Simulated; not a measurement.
# What settings do to one calculation: Hf started on a B site in zincblende BN, 54 atoms, charge +1

unnamed code (PAW, plane waves), atoms fixed. The base input:

```yaml
crystal:
  lattice:
    - [0.000000, 5.408693, 5.408693]
    - [5.408693, 0.000000, 5.408693]
    - [5.408693, 5.408693, 0.000000]
  atoms:
    - { symbol: B, position: [0.998449, 0.001398, 0.995069] }
    - { symbol: B, position: [0.663732, 0.999815, 0.003771] }
    - { symbol: B, position: [0.997718, 0.669586, 0.000891] }
    - { symbol: B, position: [0.999622, 0.001615, 0.665418] }
    - { symbol: B, position: [0.329589, 0.328670, 0.342753] }
    - { symbol: B, position: [0.666677, 0.660211, 0.005430] }
    - { symbol: B, position: [0.672410, 0.998058, 0.664445] }
    - { symbol: B, position: [0.000512, 0.668925, 0.662318] }
    - { symbol: B, position: [0.665408, 0.671014, 0.668862] }
    - { symbol: B, position: [0.996426, 0.000930, 0.335086] }
    - { symbol: B, position: [0.335546, 0.332793, 0.994842] }
    - { symbol: B, position: [0.657318, 0.004787, 0.332304] }
    - { symbol: B, position: [0.001630, 0.666754, 0.326637] }
    - { symbol: B, position: [0.667437, 0.669463, 0.331936] }
    - { symbol: B, position: [0.999703, 0.333246, 0.998453] }
    - { symbol: B, position: [0.331313, 0.005624, 0.328722] }
    - { symbol: B, position: [0.671389, 0.330662, 0.997960] }
    - { symbol: B, position: [0.999121, 0.328010, 0.670968] }
    - { symbol: B, position: [0.333614, 0.666334, 0.337714] }
    - { symbol: B, position: [0.666779, 0.333996, 0.662597] }
    - { symbol: B, position: [0.341653, 0.997457, 0.996838] }
    - { symbol: B, position: [0.002294, 0.333441, 0.331810] }
    - { symbol: B, position: [0.331986, 0.666485, 0.000051] }
    - { symbol: B, position: [0.334522, 0.005155, 0.664597] }
    - { symbol: B, position: [0.666870, 0.332141, 0.335408] }
    - { symbol: B, position: [0.335792, 0.668099, 0.662443] }
    - { symbol: N, position: [0.083795, 0.083224, 0.082096] }
    - { symbol: N, position: [0.751205, 0.081684, 0.079238] }
    - { symbol: N, position: [0.087985, 0.750034, 0.084773] }
    - { symbol: N, position: [0.081591, 0.086317, 0.745542] }
    - { symbol: N, position: [0.418205, 0.410297, 0.417672] }
    - { symbol: N, position: [0.752769, 0.745864, 0.085261] }
    - { symbol: N, position: [0.750525, 0.082653, 0.752686] }
    - { symbol: N, position: [0.083508, 0.749497, 0.747282] }
    - { symbol: N, position: [0.749267, 0.748681, 0.750993] }
    - { symbol: N, position: [0.083459, 0.080012, 0.416278] }
    - { symbol: N, position: [0.416566, 0.420374, 0.084395] }
    - { symbol: N, position: [0.749581, 0.076657, 0.419951] }
    - { symbol: N, position: [0.083523, 0.754775, 0.413690] }
    - { symbol: N, position: [0.417380, 0.413792, 0.754387] }
    - { symbol: N, position: [0.746137, 0.749735, 0.417974] }
    - { symbol: N, position: [0.088158, 0.416068, 0.084022] }
    - { symbol: N, position: [0.421256, 0.085738, 0.414317] }
    - { symbol: N, position: [0.750570, 0.416659, 0.078761] }
    - { symbol: N, position: [0.075649, 0.423675, 0.746887] }
    - { symbol: N, position: [0.417973, 0.751260, 0.420107] }
    - { symbol: N, position: [0.749844, 0.416384, 0.752423] }
    - { symbol: N, position: [0.417182, 0.082016, 0.085845] }
    - { symbol: N, position: [0.083602, 0.419578, 0.411938] }
    - { symbol: N, position: [0.417344, 0.749723, 0.083148] }
    - { symbol: N, position: [0.419455, 0.076127, 0.754235] }
    - { symbol: N, position: [0.749180, 0.419415, 0.413819] }
    - { symbol: N, position: [0.418448, 0.749508, 0.754241] }
    - { symbol: Hf, position: [0.336812, 0.333627, 0.664601] }
  symmetry: { detect: false }
kpoints:
  mp_grid: { grid: [1, 1, 1], shift: [0.25, 0.25, 0.25] }
hamiltonian:
  xc: pbesol
total_charge: 1
scf:
  occupations: { method: fermi_dirac, width: 0.01 }
output:
  forces: true
  eigenvalues: true
  populations: true
  charged_corrections: { epsilon: 7.1 }
  eigenstates: { kpoints: [[0.25, 0.25, 0.25]], e_range: [-6.0, 6.0], localisation: true }
```

Command:

```sh
dft run in.yaml --threads 8 --pin off --max-ram 13300MiB --runs-dir r --events-out ev --progress --plain
```

It converged in 9 iterations and 4.4 s of wall time on 8 threads of a Platinum 8259CL processor, on a host shared with other runs; peak host memory 0.86 GiB; largest force component 17.53 eV/Å. The cutoff was the default, 420 eV. The base isn't a converged reference: it has few k points, and its atoms are unrelaxed, some of them close together. Each run below changes the keys shown and caps the iterations.

```tsv
run	changed	ending	iterations	free energy less the base (meV per atom)	rms change of forces (eV/Å)	change of pressure (GPa)	wall time (s, shared host)
1	xc lda, xc_grid 2 (2 is the default), max_iter 60	converged	9	other zero	0.085	–	1.9 CPU
2	dr2_threshold 1e-09, dispersion rvv10, max_iter 60	refused	–	–	–	–	–
3	accuracy high, max_iter 60	converged	11	0.0	0.000	–	3.3 CPU
4	accuracy high, max_iter 70	converged	11	0.0	0.000	–	4.9 CPU
5	initial_magnetization 8, xc rpbe, max_iter 60, total_charge -1	converged	13	other zero	0.720	–	8.5 CPU
6	mixing beta 0.6, max_iter 80	converged	9	0.0	0.000	–	2.2 CPU
```

«Other zero»: another functional, charge or dispersion term moves the zero of energy, so the difference says nothing of accuracy.

Question: Which changes leave the result alone, and which of the same physical model moves the forces most?

Answer: The forces move by under 0.002 eV/Å in runs 3, 4, 6. Among the runs with the same functional, charge and dispersion term, none moves them by over 0.01 eV/Å.

Question: Why did some runs give no result?

Answer: - run 2: inconsistent input (hamiltonian.dispersion, hamiltonian.xc): `dispersion: rvv10` has no transferable b for PBE exchange — Sabatini et al. (2013) fitted b=6.3 to rPW86, and the PBE refits of Peng & Perdew (2017) are task-dependent (b=6.6 S22 / b=10.0 layered). …

Hardware used for the timed runs behind this: 8 threads of Intel Xeon Platinum 8259CL. The machines were shared, and the program was a development build.
